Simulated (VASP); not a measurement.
# ZnSe2 (Pa-3) in VASP: single point with PBE

Aim: the single point of ZnSe2 with PBE.

Program: VASP 6.6.1. These are calculated values, not measurements. Logs are shortened: lines on timing, memory, paths and dates and some standing lists are left out, and cuts for length are marked.

## 1. The crystal as given

It takes space group Pa-3 (No. 205, cubic). Conventional cell: a = 6.374 Å, b = 6.374 Å, c = 6.374 Å, α = 90.00°, β = 90.00°, γ = 90.00°. Around Zn (site symmetry -3) lie 6 Se at 2.68 Å. Around Se (site symmetry 3) lie 1 Se at 2.40 Å and 3 Zn at 2.68 Å.

The cell comes from a database or a generator and needn't be the stable form of this composition.

## 2. Single point, PBE

INCAR

```
PREC = Accurate ; ENCUT = 520
EDIFF = 1E-7 ; ISMEAR = 0
SIGMA = 0.1 ; LREAL = False
LASPH = True ; NELM = 100
ALGO = Fast ; ISIF = 2
LWAVE = False ; LCHARG = True
GGA = PE ; LELF = True
LVHAR = True ; NBANDS = 60
```

KPOINTS

```
regular mesh
0
Gamma
  4 4 4
```

POSCAR

```
ZnSe2
1.0
    6.3741288200      0.0000000000      0.0000000000
    0.0000000000      6.3741288200      0.0000000000
    0.0000000000      0.0000000000      6.3741288200
Zn Se
4 8
Direct
    0.5000000000      0.5000000000      0.0000000000
    0.5000000000      0.0000000000      0.5000000000
    0.0000000000      0.5000000000      0.5000000000
    0.0000000000      0.0000000000      0.0000000000
    0.1085230000      0.8914769900      0.3914769900
    0.8914769900      0.3914769900      0.1085230000
    0.3914769900      0.1085230000      0.8914769900
    0.6085230100      0.6085230100      0.6085230100
    0.8914769900      0.1085230000      0.6085230100
    0.1085230000      0.6085230100      0.8914769900
    0.6085230100      0.8914769900      0.1085230000
    0.3914769900      0.3914769900      0.3914769900
```

Potentials or basis: VASP PAW PBE potentials, release 64 (Zn, Se).

The run is started by

```bash
cat potpaw_PBE.64/Zn/POTCAR potpaw_PBE.64/Se/POTCAR > POTCAR
mpirun -np 1 vasp_std > vasp.out
```

OUTCAR:

```text
PREC = Accurate
   ENCUT = 520
   EDIFF = 1E-7
   ISMEAR = 0
   LREAL = False
   LASPH = True
   NELM = 100
   ISIF = 2
   GGA = PE

 ion  position               nearest neighbor table
   1  0.500  0.500  0.000-   6 2.68  11 2.68   8 2.68  12 2.68   7 2.68  10 2.68
   2  0.500  0.000  0.500-   7 2.68   9 2.68   8 2.68  12 2.68  11 2.68   5 2.68
   3  0.000  0.500  0.500-   5 2.68  10 2.68   8 2.68  12 2.68   6 2.68   9 2.68
   4  0.000  0.000  0.000-   5 2.68   6 2.68   7 2.68   9 2.68  10 2.68  11 2.68
   5  0.109  0.891  0.391-   9 2.40   4 2.68   3 2.68   2 2.68
   6  0.891  0.391  0.109-  10 2.40   4 2.68   1 2.68   3 2.68
   7  0.391  0.109  0.891-  11 2.40   4 2.68   2 2.68   1 2.68
   8  0.609  0.609  0.609-  12 2.40   1 2.68   3 2.68   2 2.68
   9  0.891  0.109  0.609-   5 2.40   4 2.68   2 2.68   3 2.68
  10  0.109  0.609  0.891-   6 2.40   4 2.68   3 2.68   1 2.68
  11  0.609  0.891  0.109-   7 2.40   4 2.68   1 2.68   2 2.68
  12  0.391  0.391  0.391-   8 2.40   1 2.68   3 2.68   2 2.68

  LATTYP: Found a simple cubic cell.
 ALAT       =     6.3741288200

  Lattice vectors:

 A1 = (   6.3741288200,   0.0000000000,   0.0000000000)
 A2 = (   0.0000000000,   6.3741288200,   0.0000000000)
 A3 = (   0.0000000000,   0.0000000000,   6.3741288200)

Analysis of symmetry for initial positions (statically):
=====================================================================
 Subroutine PRICEL returns:
 Original cell was already a primitive cell.

 Routine SETGRP: Setting up the symmetry group for a
 simple cubic supercell.

 Subroutine GETGRP returns: Found 24 space group operations
 (whereof  6 operations were pure point group operations)
 out of a pool of 48 trial point group operations.

The static configuration has the point symmetry S_6 .
 The point group associated with its full space group is T_h .

Analysis of symmetry for dynamics (positions and initial velocities):
=====================================================================
 Subroutine PRICEL returns:
 Original cell was already a primitive cell.

 Routine SETGRP: Setting up the symmetry group for a
 simple cubic supercell.

 Subroutine GETGRP returns: Found 24 space group operations
 (whereof  6 operations were pure point group operations)
 out of a pool of 48 trial point group operations.

The dynamic configuration has the point symmetry S_6 .
[... 115 lines left out ...]
   TEBEG  =    0.0;   TEEND  =   0.0 temperature during run
   PSTRESS=    0.0 pullay stress
   NELECT =      96.0000    total number of electrons
   NUPDOWN=      -1.0000    fix difference up-down
   EMIN   =  10.00;   EMAX   =-10.00  energy-range for DOS
   EFERMI =   0.00;   METHOD = LEGACY
   ISMEAR =     0;   SIGMA  =   0.10  broadening in eV -4-tet -1-fermi 0-gaus
   EFERMI_NEDOS =   21; number of points for ismear=-14 and -15
   IALGO  =     68    algorithm
   IMIX   =      4    mixing-type and parameters
     AMIX     =   0.40;   BMIX     =  1.00
     AMIX_MAG =   1.60;   BMIX_MAG =  1.00
  volume/ion in A,a.u.               =      21.58       145.64
  Fermi-wavevector in a.u.,A,eV,Ry     =   1.176010  2.222337 18.816856  1.383000
  Thomas-Fermi vector in A             =   2.312381
   LORBIT       =      0    0 simple, 1 ext, 2 COOP (PROOUT), +10 PAW based schemes
   GGA     = PE    functional components
   LHFCALC =     F    Hartree Fock is set to
   AEXX    =    0.0000 exact exchange contribution
   IVDW    =     0    specifies the selected vdW correction
   LEPSILON=     F    determine dielectric tensor
   LRPA    =     F    only Hartree local field effects (RPA)
 non-spin polarized calculation
 RMM-DIIS sequential band-by-band and
 Gauss-broadening in eV      SIGMA  =   0.10
  energy-cutoff  :      520.00
  volume of cell :      258.98
 maximum number of plane-waves:      7012
   NGX = 23   NGY = 23   NGZ = 23

 number of electron      96.0000167 magnetization

 Free energy of the ion-electron system (eV)
  ---------------------------------------------------
  ext. energy  EPLUGINS =         0.00000000
  ---------------------------------------------------
  free energy    TOTEN  =       -36.39539564 eV

  energy without entropy =      -36.39539564  energy(sigma->0) =      -36.39539564

 E-fermi :   3.8850     XC(G=0):  -9.8944

 val. band max:        3.4902617043   @ k =   0.0000   0.0000   0.0000
 cond. band min:       4.2940056479   @ k =   0.2500   0.2500   0.2500
 fundamental gap:      0.8037439436
 Fermi energy:         3.8850036343

 k-point     1 :       0.0000    0.0000    0.0000
  band No.  band energies     occupation
      1     -11.6943      2.00000
      2     -10.7046      2.00000
      3     -10.7046      2.00000
      4     -10.7046      2.00000
      5      -8.5348      2.00000
      6      -8.5348      2.00000
[... 682 lines left out ...]
     59       7.9501      0.00000
     60       7.9501      0.00000

------------------------ aborting loop because EDIFF is reached ----------------------------------------

  FORCE on cell =-STRESS in cart. coord.  units (eV):
  Direction    XX          YY          ZZ          XY          YZ          ZX
  --------------------------------------------------------------------------------------
  -------------------------------------------------------------------------------------
  Total       -0.2038577     -0.2038577     -0.2038577     -0.0000000      0.0000000      0.0000000
  in kB       -1.2611745     -1.2611745     -1.2611745     -0.0000000      0.0000000      0.0000000
  external PRESSURE =      -1.2611745 kB  Pullay stress =       0.0000000 kB

 VOLUME and BASIS-vectors are now :
 -----------------------------------------------------------------------------
  energy-cutoff  :      520.00
  volume of cell :      258.98
      direct lattice vectors                 reciprocal lattice vectors
     6.374128820  0.000000000  0.000000000     0.156884184  0.000000000  0.000000000
     0.000000000  6.374128820  0.000000000     0.000000000  0.156884184  0.000000000
     0.000000000  0.000000000  6.374128820     0.000000000  0.000000000  0.156884184

 POSITION                                       TOTAL-FORCE (eV/Angst)
 -----------------------------------------------------------------------------------
      3.18706      3.18706      0.00000         0.000000     -0.000000     -0.000000
      3.18706      0.00000      3.18706         0.000000     -0.000000     -0.000000
      0.00000      3.18706      3.18706         0.000000     -0.000000     -0.000000
      0.00000      0.00000      0.00000         0.000000     -0.000000     -0.000000
      0.69174      5.68239      2.49532         0.007245     -0.007245     -0.007245
      5.68239      2.49532      0.69174        -0.007245     -0.007245      0.007245
      2.49532      0.69174      5.68239        -0.007245      0.007245     -0.007245
      3.87880      3.87880      3.87880         0.007245      0.007245      0.007245
      5.68239      0.69174      3.87880        -0.007245      0.007245      0.007245
      0.69174      3.87880      5.68239         0.007245      0.007245     -0.007245
      3.87880      5.68239      0.69174         0.007245     -0.007245      0.007245
      2.49532      2.49532      2.49532        -0.007245     -0.007245     -0.007245
 -----------------------------------------------------------------------------------
    total drift:                                0.000038      0.000038      0.000038

  FREE ENERGIE OF THE ION-ELECTRON SYSTEM (eV)
  ---------------------------------------------------
  free  energy   TOTEN  =       -36.3953956440 eV

  energy  without entropy=      -36.3953956432  energy(sigma->0) =      -36.39539564
```

Run time: 3.4 min. Hardware: 1 thread of AMD EPYC 7R13 (Zen 3), shared host; peak memory 0.36 GiB.

What came out:

* Free energy: -36.3954 eV
* Pressure: -0.1 GPa
* Largest force: 0.013 eV/Å
* Band gap on the k mesh: 0.80 eV, indirect (least direct gap 0.93 eV)

Forces in eV/Å, atoms in the order of the input:
```
Zn   0.000  0.000  0.000
Zn   0.000  0.000  0.000
Zn   0.000  0.000  0.000
Zn   0.000  0.000  0.000
Se   0.007 -0.007 -0.007
Se  -0.007 -0.007  0.007
Se  -0.007  0.007 -0.007
Se   0.007  0.007  0.007
Se  -0.007  0.007  0.007
Se   0.007  0.007 -0.007
Se   0.007 -0.007  0.007
Se  -0.007 -0.007 -0.007
```

A k mesh can miss the band edges.
